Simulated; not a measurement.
Space group Pm-3m (No. 221). a = 2.978 Å, b = 2.978 Å, c = 2.978 Å, α = 90.00°, β = 90.00°, γ = 90.00°
```csv
atom,site,symmetry,x,y,z
Mn,1a,m-3m,0.0000,0.0000,0.0000
V,1b,m-3m,0.5000,0.5000,0.5000
```

Equation of state of this MnV structure (not necessarily the ground state), with shape and atoms relaxed at each volume where symmetry leaves them free. It has no gap at any of these volumes. All numbers below come from an electronic-structure code, DFT r2SCAN, scalar-relativistic, plane waves, PAW.

Plane waves to 500 eV, a k mesh through Γ of 14×14×14 on the computed 2-atom cell and Gaussian smearing (0.10 eV); collinear spin.

```tsv
V (Å³/atom)	E − E(largest V) (meV/atom)	P (GPa)
12.411	2.70	6.09
12.807	-8.15	2.83
13.203	-11.56	0.00
13.599	-8.54	-2.42
13.995	0.00	-4.56
```

Fit a third-order Birch–Murnaghan equation to E(V).

V0 = 13.21 Å³/atom, B0 = 86 GPa, B0' = 3.9.

The state reached may not be the lowest one.

Cost: 5 runs of about 2.9 core-minutes in all, on Arm Neoverse V2 (shared hosts).